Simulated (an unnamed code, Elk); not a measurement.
# RbCl: levels with and without spin–orbit coupling

```xyz
2
Lattice="0.0000 3.2740 3.2740 3.2740 0.0000 3.2740 3.2740 3.2740 0.0000" Properties=species:S:1:pos:R:3 pbc="T T T"
Rb    0.0000    0.0000    0.0000
Cl    3.2740    3.2740    3.2740
```

Atom numbers follow the list: Rb1, Cl2.

The cell is COD entry 8103714, as deposited and not checked against the literature; nothing was relaxed. It differs from other determinations.

All numbers are computed: DFT, PBE, all-electron APW+lo, Dirac cores, scalar-relativistic bands (Elk 11.2.3 with local patches); DFT, PBE, all-electron APW+lo, Dirac cores, scalar-relativistic bands with second-variational spin-orbit coupling (Elk 11.2.3 with local patches).

Settings: a Γ-centred 6×6×6 k mesh, Fermi–Dirac smearing of 0.0272 eV, R·Kmax = 8 on the mean sphere radius, lmax = 10, no spin polarisation; local orbitals for empty d or f shells were added to the species files; the unnamed code's LAPW agrees with Elk's plain run of this crystal within 0.15 eV in the gap (where the two part, Elk's levels and gaps are left out).

Levels between -8 and 5 eV, each run counted from its own valence-band top. Scalar levels are listed once for both spins; with the coupling every spinor state is counted. Levels near the edges of the range can cross them.

Problem. At Γ (0.000, 0.000, 0.000) the scalar-relativistic levels are -7.91 (×3), 0.00 (×3). What are they with spin–orbit coupling?

Solution. -7.68 (×4), -0.13 (×2), 0.00 (×4).

Problem. At W (0.500, 0.250, 0.750) the scalar-relativistic levels are -7.90, -0.45, -0.23 (×2). What are they with spin–orbit coupling?

Solution. -7.88 (×2), -7.73 (×2), -0.51 (×2), -0.28 (×2), -0.26 (×2).

Problem. Without the coupling the gap is 5.07 eV, direct at Γ. And with it?

Solution. 5.03 eV, direct at Γ.

Wall time of the runs with 2 atoms in the input: unnamed code, 13 s on one thread of Intel Xeon Platinum 8259CL (Skylake/Cascade Lake). The hosts were shared with other jobs. The unnamed code was a development build.
